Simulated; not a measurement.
# ZrC (Fm-3m): notebook

Runs on ZrC. Level: PBEsol. Tasks: relaxation of cell and atoms.

All numbers are computed with an electronic-structure code; they aren't measurements. Logs are shortened: lines on timing, memory, paths and dates and some standing lists are left out, and cuts for length are marked.

### 1 The crystal as given

It takes space group Fm-3m (No. 225, cubic). The conventional cell has a = 4.730 Å, b = 4.730 Å, c = 4.730 Å, α = 90.00°, β = 90.00°, γ = 90.00°. Zr (site symmetry m-3m) is surrounded by 6 C at 2.37 Å. C (site symmetry m-3m) has 6 Zr at 2.37 Å as nearest neighbours.

### 2 Relaxation of cell and atoms, PBEsol

The input, input.yaml:

```yaml
crystal:
  lattice:
    - [0.0, 2.365, 2.365]
    - [2.365, 0.0, 2.365]
    - [2.365, 2.365, 0.0]
  atoms:
    - { symbol: Zr, position: [0.5, 0.5, 0.5] }
    - { symbol: C, position: [0.0, 0.0, 0.0] }
hamiltonian:
  xc: pbesol
  pseudopotentials: { kind: paw }
kpoints:
  mp_grid: { grid: [10, 10, 10] }
scf:
  occupations: { method: fermi_dirac, width: 0.05 }
output:
  forces: true
  stress: true
  eigenvalues: true
relax:
  f_tol: 0.01
  max_steps: 40
  cell: { stress_tol: 0.05 }
```

Potentials or basis: built-in PAW.

Command:

```sh
$ dft run input.yaml --threads 2 --pin off --max-ram 5632MiB --backend cpu --events-out ev --progress --plain --runs-dir out
```

Output:

```text
Warning: RAYON_NUM_THREADS=2 ignored (pool sized by the plan → 2); use --threads N
Engine: dft, aarch64-unknown-linux-gnu
Pseudopotentials: kind: paw
Pseudopotential: Zr, paw, valence charge 12, recommended cutoff 420 eV (normal), Zr.paw
Pseudopotential: C, paw, valence charge 4, recommended cutoff 420 eV (normal), C.paw
Functional definition: PBEsol
  exchange = pbesol_x
  correlation = pbesol_c
Crystal: 2 atoms, lattice volume = 26.456 Å³
Basis set: ecut = 420 eV, 531 PW (Γ), exchange–correlation on 48×48×48 points (8 copies of the dense FFT grid, shifted against one another)
Bands: 12, of which v1, the nominal top of the filled ones, is band 8 counted from 1 (7 counted from 0)
Symmetry: 48 space group operations
Space group: Fm-3m (ITA 225), of the structure as read, at distance tolerance 3.0e-5 Å
k-points: 47 of 1000
Non-local potential: Zr, projectors of the file, l = 0: 3, l = 1: 2, l = 2: 2, l = 3: 2
Non-local potential: C, projectors of the file, l = 0: 2, l = 1: 2, l = 2: 1
PAW form: soft (Blöchl's): semilocal exchange-correlation on the pseudo side does not see the compensation charge
PAW frozen core: Zr, regenerated for the run's functional, and the local potential with it (the file was generated under x = pbe(κ = 0.804, μ = 0.2195149727645171), c = pbe(β = 0.06672455060314922))
PAW frozen core: C, regenerated for the run's functional, and the local potential with it (the file was generated under x = pbe(κ = 0.804, μ = 0.2195149727645171), c = pbe(β = 0.06672455060314922))
PAW one-centre angular grid: Zr, 590 points (default); XC on 64 Gauss nodes
PAW one-centre angular grid: C, 110 points (default); XC on 64 Gauss nodes
Initial density: superposition of atomic densities (neutral atoms: chi_scale 0, normalization atom), corrected by the library's trained network
Initial wavefunctions: pseudopotential atomic-orbital guess
Functional: x = pbesol(κ = 0.804, μ = 0.12345679012345678), c = pbesol(β = 0.046)
SCF iter   1: F=—  HF=-4377.150253 eV  |F-HF|=—  |Δ(HF+E_count)|=         —  Δρ=8.42e-3  dr2=2.39e-2  ethr=1.77e-3  ⟨swp⟩=5.0  Hψ=2827  notcnv=0
preconditioner: auto → none  [insulator: Δε(μ)=0.135 eV  Ē_g=17.861 eV  σ=0.050 eV  W_gap=0.59  n_scr=8 (ndim 8)  ℏωp=27.0 eV  f_vac=0.000  D(μ)=0.32/eV (n_scr^D=0)  ε∞_Penn≈3.3]
SCF iter   2: F=—  HF=-4377.144718 eV  |F-HF|=—  |Δ(HF+E_count)|=   5.53e-3  Δρ=2.42e-3  dr2=2.02e-3  ethr=1.49e-4  ⟨swp⟩=1.7  Hψ=986  notcnv=0
SCF iter   3: F=—  HF=-4377.144329 eV  |F-HF|=—  |Δ(HF+E_count)|=   3.90e-4  Δρ=4.18e-4  dr2=3.09e-5  ethr=1.26e-5  ⟨swp⟩=2.0  Hψ=704  notcnv=0
SCF iter   4: F=—  HF=-4377.144329 eV  |F-HF|=—  |Δ(HF+E_count)|=   3.96e-7  Δρ=9.07e-5  dr2=1.34e-6  ethr=1.93e-7  ⟨swp⟩=2.1  Hψ=679  notcnv=0
iter 5 did not close the SCF: its close was put off for the readings that it lacked (scf_convergence_deferred on its scf_iter line)
SCF iter   5: F=-4377.144329 eV  HF=-4377.144329 eV  |F-HF|=5.80e-10  |Δ(HF+E_count)|=   2.49e-7  Δρ=5.68e-6  dr2=4.82e-9  ethr=8.39e-9  ⟨swp⟩=2.4  Hψ=749  notcnv=0
SCF iter   6: F=-4377.144329 eV  HF=-4377.144329 eV  |F-HF|=1.10e-10  |Δ(HF+E_count)|=   2.54e-9  Δρ=8.78e-7  dr2=1.56e-10  ethr=3.01e-11  ⟨swp⟩=1.8  Hψ=1808  notcnv=0
SCF 1 converged in 6 iterations: F = -4377.144329 eV  dr2 = 1.56e-10
relax step   1: F+E_penalty+E_count = -4377.14432926 eV  Δ(F+E_penalty+E_count) = +0.000e0 eV  max|allowed force component| = 1.627e-29 eV/Å  Δτ_max = 0.0000 Å  P = -8.502 GPa  Ω = 26.456 Å³  (6 SCF iters, dr2 threshold 1.00e-7 eV, accepted)
Crystal: 2 atoms, lattice volume = 24.502 Å³
Initial density: handed on by an earlier stage of this run
Initial wavefunctions: those handed on with the density
[... 50 lines left out ...]
SCF iter   8: F=-4377.172068 eV  HF=-4377.172068 eV  |F-HF|=0.00e0  |Δ(HF+E_count)|=  9.09e-13  Δρ=4.27e-10  dr2=4.05e-17  ethr=1.00e-12  ⟨swp⟩=2.0  Hψ=1649  notcnv=0
SCF 5 converged in 8 iterations: F = -4377.172068 eV  dr2 = 4.05e-17
relax step   5: F+E_penalty+E_count = -4377.17206823 eV  Δ(F+E_penalty+E_count) = +1.052e-3 eV  max|allowed force component| = 4.483e-29 eV/Å  Δτ_max = 0.0000 Å  P = -0.036 GPa  Ω = 25.448 Å³  stress off target by 3.58e-2 GPa  SCF on the basis re-selected at this cell (its energy is not comparable with the rows above)  (8 SCF iters)
basis re-selected at this cell: Δ(F+E_penalty+E_count) = +1.052e-3 eV, ΔP = -0.067 GPa vs the last step (what re-selecting the basis moved, of the pressure what is left beyond the Pulay correction that the steps carried, after the strain that the cell walked since its last selection, with what the two solves' SCF thresholds leave and, on support functions, any second-order correction that the steps lacked; it is no measure of the basis error at this ecutwfc). This SCF's stress stands 3.58e-2 GPa from its target on what of the cell is left free (relax.cell.stress_tol is 5.00e-2 GPa) and its largest allowed force component is 4.48e-29 eV/Å (relax.f_tol is 1.00e-2 eV/Å): within both
SCF converged after 8 iterations
Free energy (F): -4377.172068 eV
Harris-Foulkes:  -4377.172068 eV  (|F-HF|=0.00e0)
Internal energy: -4377.169564 eV  (E = F + TS)
E sigma→0 (E₀):  -4377.170816 eV
Entropy (-TS):   -0.002504 eV (-1.252 meV/atom)
Fermi energy:    15.091876 eV
--- Per-component energies (eV) ---
  E_band       = -44.176447
  E_kinetic    = 423.211160
  E_local      = -585.255415  (includes V_loc(G=0)·N_el)
  E_nonlocal   = 106.195955
  E_hartree    = 175.394899
  E_xc         = -210.137741
  E_vxc        = -252.280441  (∫ρ·V_xc dr)
  E_paw        = -2994.278509  (= ΣΔE_a)
  E_vpaw       = -86.837534  (= ΣTr[D̂ρ^β])
  E_aug_tail   = 0.000029  (compensation charges beyond the density's cutoff)
  E_ewald      = -1292.486763
  E_core_change = 0.186821  (= ΣΔE_core)
  E_smearing   = -0.002504  (= −TS)
  E_closure    = 0.000000  (closes the sum)
  Σ components = -4377.172068   (vs F -4377.172068, Δ=0.00e0)
--- Forces (eV/Å), atoms counted from 1 ---
  atom   1  Zr     0.00000000    -0.00000000     0.00000000
  atom   2  C     -0.00000000     0.00000000    -0.00000000
  max |Σ_I F_I| component: 7.86e-29 eV/Å
--- Stress (GPa, compression-positive) ---
       -0.035781      -0.000000      -0.000000
       -0.000000      -0.035781      -0.000000
       -0.000000      -0.000000      -0.035781
  P = ⅓ Tr σ = -0.0358 GPa (-0.358 kbar)
--- Band table (eV; the first three rows and the last of 47) ---
  k-point 0: bands = ["-32.8157", "-10.5428", "-10.5428", "-10.5428", "3.7250", "16.0365", "16.0365", "16.0365", "16.1448", "16.1448", "16.1448", "17.9435"]
  k-point 1: bands = ["-32.8050", "-10.6393", "-10.5511", "-10.5511", "3.9611", "14.6912", "14.9948", "14.9948", "16.5329", "16.5329", "16.9943", "19.0806"]
  k-point 2: bands = ["-32.7769", "-10.8837", "-10.5726", "-10.5726", "4.6085", "13.0813", "13.7792", "13.7792", "17.2045", "17.2045", "17.5750", "21.0078"]
  k-point 46: bands = ["-32.6649", "-11.1778", "-11.0263", "-10.8758", "5.5494", "12.6050", "12.7202", "12.7673", "17.5223", "19.2679", "20.9099", "21.8918"]
--- Relaxed structure (4 steps of the walk, 3 accepted, 1 SCFs on fresh bases) ---
  F+E_penalty+E_count = -4377.17206823 eV   max|allowed force component| = 4.483e-29 eV/Å   (the final SCF, on the basis selected at the relaxed cell)
  cell:  # Å, volume = 25.4483 Å³
    - [5.7322935370075376e-33, 2.3345832513271456, 2.3345832513271456]
    - [2.3345832513271456, 3.668667863684824e-33, 2.3345832513271456]
    - [2.3345832513271456, 2.3345832513271456, 5.7322935370075376e-33]
  atoms:
    - { symbol: Zr, position: [0.49999999999999994, 0.49999999999999994, 0.49999999999999994] }
    - { symbol: C, position: [1.0650374049855747e-47, -9.794486604989014e-48, -1.4122142840301085e-47] }
```

It took 3 s on 2 threads of Arm Neoverse V2, shared host; peak memory 0.29 GiB.

What came out:

```yaml
Free_energy: -4377.1721 eV
Relaxed_volume: 12.72 Å³/atom
Relaxed_cell: a = 3.302 Å, b = 3.302 Å, c = 3.302 Å, α = 60.00°, β = 60.00°, γ = 60.00°
Space_group_after_relaxing_to_0.05_Å: Fm-3m (No. 225)
Energy_gained_by_relaxing: 13.9 meV/atom
Ionic_steps: 4
Pressure_after_relaxing: 0.0 GPa
Band_gap_on_the_k_mesh: none (metal or under the smearing width)
```

The path:
| step | energy change (eV) | largest force (eV/Å) | volume (Å³) |
| --- | --- | --- | --- |
| 1 | 0.0000 | 0.0000 | 26.46 |
| 2 | -0.0286 | 0.0000 | 25.51 |
| 3 | -0.0288 | 0.0000 | 25.45 |
| 4 | -0.0277 | 0.0000 | 25.45 |

Final structure:
```
CELL_PARAMETERS angstrom
0.00000 2.33458 2.33458
2.33458 0.00000 2.33458
2.33458 2.33458 0.00000
ATOMIC_POSITIONS crystal
Zr 0.50000 0.50000 0.50000
C 0.00000 0.00000 0.00000
```

Levels at points of the mesh, in eV from the Fermi level:
```tsv
k point	band 5	band 6	band 7	band 8	band 9	band 10	band 11	band 12
(0.00, 0.00, 0.00)	-11.37	0.94	0.94	0.94	1.05	1.05	1.05	2.85
(0.00, 0.00, -0.50)	-8.14	-5.43	-3.02	-3.02	4.59	4.59	5.45	6.55
(0.00, -0.50, -0.50)	-10.20	-2.04	-1.89	0.08	0.08	4.56	5.81	5.81
```

Caveat: the plane-wave basis is chosen anew once the cell has moved, so the energies of steps on either side of that aren't comparable; the PAW data sets come from PBE, with cores solved anew for the run's functional, which leaves a small shift of forces and pressure.

### 3 Relaxation of cell and atoms, PBEsol, target pressure 2 GPa, at which the enthalpy is minimised

input.yaml: that of step 2 with these lines changed.

```diff
@@ -19,2 +19,6 @@
   eigenvalues: true
+  write_density: true
+  write_potential: true
+  elf: true
+  volumetric_format: npy
 relax:
@@ -22,2 +26,2 @@
   max_steps: 40
-  cell: { stress_tol: 0.05 }
+  cell: { stress_tol: 0.05, p_target: 2.0 }
```

Potentials or basis: built-in PAW.

Command:

```sh
$ dft run input.yaml --threads 2 --pin off --max-ram 5632MiB --backend cpu --events-out ev --progress --plain --runs-dir out
```

Output:

```text
Warning: RAYON_NUM_THREADS=2 ignored (pool sized by the plan → 2); use --threads N
[... 7 set-up lines as earlier in the session ...]
Crystal: 2 atoms, lattice volume = 26.456 Å³
Basis set: ecut = 420 eV, 531 PW (Γ), exchange–correlation on 48×48×48 points (8 copies of the dense FFT grid, shifted against one another)
Bands: 12, of which v1, the nominal top of the filled ones, is band 8 counted from 1 (7 counted from 0)
[... 2 set-up lines as earlier in the session ...]
k-points: 47 of 1000
[... 10 set-up lines as earlier in the session ...]
SCF iter   1: F=—  HF=-4377.150253 eV  |F-HF|=—  |Δ(HF+E_count)|=         —  Δρ=8.42e-3  dr2=2.39e-2  ethr=1.77e-3  ⟨swp⟩=5.0  Hψ=2827  notcnv=0
preconditioner: auto → none  [insulator: Δε(μ)=0.135 eV  Ē_g=17.861 eV  σ=0.050 eV  W_gap=0.59  n_scr=8 (ndim 8)  ℏωp=27.0 eV  f_vac=0.000  D(μ)=0.32/eV (n_scr^D=0)  ε∞_Penn≈3.3]
SCF iter   2: F=—  HF=-4377.144718 eV  |F-HF|=—  |Δ(HF+E_count)|=   5.53e-3  Δρ=2.42e-3  dr2=2.02e-3  ethr=1.49e-4  ⟨swp⟩=1.7  Hψ=986  notcnv=0
SCF iter   3: F=—  HF=-4377.144329 eV  |F-HF|=—  |Δ(HF+E_count)|=   3.90e-4  Δρ=4.18e-4  dr2=3.09e-5  ethr=1.26e-5  ⟨swp⟩=2.0  Hψ=704  notcnv=0
SCF iter   4: F=—  HF=-4377.144329 eV  |F-HF|=—  |Δ(HF+E_count)|=   3.96e-7  Δρ=9.07e-5  dr2=1.34e-6  ethr=1.93e-7  ⟨swp⟩=2.1  Hψ=679  notcnv=0
iter 5 did not close the SCF: its close was put off for the readings that it lacked (scf_convergence_deferred on its scf_iter line)
SCF iter   5: F=-4377.144329 eV  HF=-4377.144329 eV  |F-HF|=5.80e-10  |Δ(HF+E_count)|=   2.49e-7  Δρ=5.68e-6  dr2=4.82e-9  ethr=8.39e-9  ⟨swp⟩=2.4  Hψ=749  notcnv=0
[... 109 lines left out ...]
basis re-selected at this cell: Δ(F+E_penalty+E_count) = +5.457e-12 eV, ΔP = -0.000 GPa vs the last step (what re-selecting the basis moved, of the pressure what is left beyond the Pulay correction that the steps carried, after the strain that the cell walked since its last selection, with what the two solves' SCF thresholds leave and, on support functions, any second-order correction that the steps lacked; it is no measure of the basis error at this ecutwfc). This SCF's stress stands 3.90e-4 GPa from its target on what of the cell is left free (relax.cell.stress_tol is 5.00e-2 GPa) and its largest allowed force component is 1.07e-29 eV/Å (relax.f_tol is 1.00e-2 eV/Å): within both
SCF converged after 8 iterations
Free energy (F): -4377.170744 eV
Harris-Foulkes:  -4377.170744 eV  (|F-HF|=7.28e-12)
Internal energy: -4377.168263 eV  (E = F + TS)
E sigma→0 (E₀):  -4377.169503 eV
Entropy (-TS):   -0.002481 eV (-1.240 meV/atom)
Fermi energy:    15.238108 eV
--- Per-component energies (eV) ---
  E_band       = -41.727905
  E_kinetic    = 423.826111
  E_local      = -580.884033  (includes V_loc(G=0)·N_el)
  E_nonlocal   = 106.247840
  E_hartree    = 174.253695
  E_xc         = -210.335381
  E_vxc        = -252.541093  (∫ρ·V_xc dr)
  E_paw        = -2994.318452  (= ΣΔE_a)
  E_vpaw       = -86.884195  (= ΣTr[D̂ρ^β])
  E_aug_tail   = 0.000033  (compensation charges beyond the density's cutoff)
  E_ewald      = -1296.144897
  E_core_change = 0.186821  (= ΣΔE_core)
  E_smearing   = -0.002481  (= −TS)
  E_closure    = 0.000000  (closes the sum)
  Σ components = -4377.170744   (vs F -4377.170744, Δ=0.00e0)
--- Forces (eV/Å), atoms counted from 1 ---
  atom   1  Zr     0.00000000    -0.00000000     0.00000000
  atom   2  C     -0.00000000    -0.00000000    -0.00000000
  max |Σ_I F_I| component: 2.14e-29 eV/Å
--- Stress (GPa, compression-positive) ---
        1.999610      -0.000000      -0.000000
       -0.000000       1.999610      -0.000000
       -0.000000      -0.000000       1.999610
  P = ⅓ Tr σ = 1.9996 GPa (19.996 kbar)
--- Band table (eV; the first three rows and the last of 47) ---
  k-point 0: bands = ["-32.6379", "-10.3589", "-10.3589", "-10.3589", "3.8413", "16.1840", "16.1840", "16.1840", "16.2925", "16.2925", "16.2925", "18.1134"]
  k-point 1: bands = ["-32.6268", "-10.4586", "-10.3674", "-10.3674", "4.0809", "14.8312", "15.1347", "15.1347", "16.6844", "16.6844", "17.1498", "19.2597"]
  k-point 2: bands = ["-32.5976", "-10.7108", "-10.3894", "-10.3894", "4.7369", "13.2146", "13.9093", "13.9093", "17.3633", "17.3633", "17.7366", "21.2048"]
  k-point 46: bands = ["-32.4811", "-11.0133", "-10.8571", "-10.7023", "5.6711", "12.7331", "12.8571", "12.9154", "17.6840", "19.4477", "21.1180", "22.1137"]
--- Relaxed structure (6 steps of the walk, 5 accepted, 2 SCFs on fresh bases) ---
  F+E_penalty+E_count = -4377.17074355 eV   max|allowed force component| = 1.072e-29 eV/Å   (the final SCF, on the basis selected at the relaxed cell)
  cell:  # Å, volume = 25.2334 Å³
    - [4.9930663723175944e-33, 2.3279943140069603, 2.3279943140069603]
    - [2.3279943140069603, 2.4455796817998614e-33, 2.3279943140069603]
    - [2.3279943140069603, 2.3279943140069603, 6.419969723478408e-33]
  atoms:
    - { symbol: Zr, position: [0.5, 0.5, 0.5] }
    - { symbol: C, position: [3.470261946352263e-47, -3.4009471180708024e-47, -3.4365086386673774e-47] }
```

v_z.tsv:

```text
# z_ang	v_es[eV]	v_tot[eV]
# format = dft-planar-average/11
# xc	pbesol
# density_cutoff_ev	1680
# datasets	Zr=:simpson_from_first_knot:soft:shift=-755746	C=:simpson_from_first_knot:soft:shift=-124771
# lattice	0.000000000	2.327994314	2.327994314
# lattice	2.327994314	0.000000000	2.327994314
# lattice	2.327994314	2.327994314	0.000000000
# sites	2
# site	40	2.327994314	2.327994314	2.327994314
# site	6	-0.000000000	0.000000000	0.000000000
0.000000	7.752334e0	-4.158289e0
0.137178	7.988376e0	-3.889265e0
0.274357	8.575026e0	-3.241638e0
0.411535	9.229704e0	-2.570625e0
0.548714	9.613091e0	-2.257162e0
0.685892	9.328128e0	-2.696897e0
[... 16 lines left out ...]
3.017924	8.575026e0	-3.241638e0
3.155103	7.988376e0	-3.889265e0
```

Wall time 5 s (2 threads of Arm Neoverse V2, shared host); peak memory 0.3 GiB.

What came out:

```
Free energy                                            : -4377.1707 eV
Relaxed volume                                         : 12.62 Å³/atom
Relaxed cell                                           : a = 3.292 Å, b = 3.292 Å, c = 3.292 Å, α = 60.00°, β = 60.00°, γ = 60.00°
Space group after relaxing (to 0.05 Å)                 : Fm-3m (No. 225)
Energy change on relaxing (the enthalpy is what falls) : -13.2 meV/atom
Ionic steps                                            : 7
Pressure after relaxing                                : 2.0 GPa
Band gap on the k mesh                                 : none (metal or under the smearing width)
```

Step by step:
| step | energy change (eV) | largest force (eV/Å) | volume (Å³) |
| --- | --- | --- | --- |
| 1 | 0.0000 | 0.0000 | 26.46 |
| 2 | -0.0285 | 0.0000 | 25.33 |
| 3 | -0.0277 | 0.0000 | 25.24 |
| 4 | -0.0278 | 0.0000 | 25.24 |
| 5 | -0.0265 | 0.0000 | 25.24 |
| 6 | -0.0264 | 0.0000 | 25.23 |
| 7 | -0.0264 | 0.0000 | 25.23 |

Final structure:
```
Zr C
1.0
     0.00000    2.32799    2.32799
     2.32799    0.00000    2.32799
     2.32799    2.32799    0.00000
Zr C
1 1
Cartesian
  2.3280 2.3280 2.3280
  0.0000 0.0000 0.0000
```

Caveat: the plane-wave basis is chosen anew once the cell has moved, so the energies of steps on either side of that aren't comparable; the PAW data sets come from PBE, with cores solved anew for the run's functional, which leaves a small shift of forces and pressure.

[end of part 1 of 2]
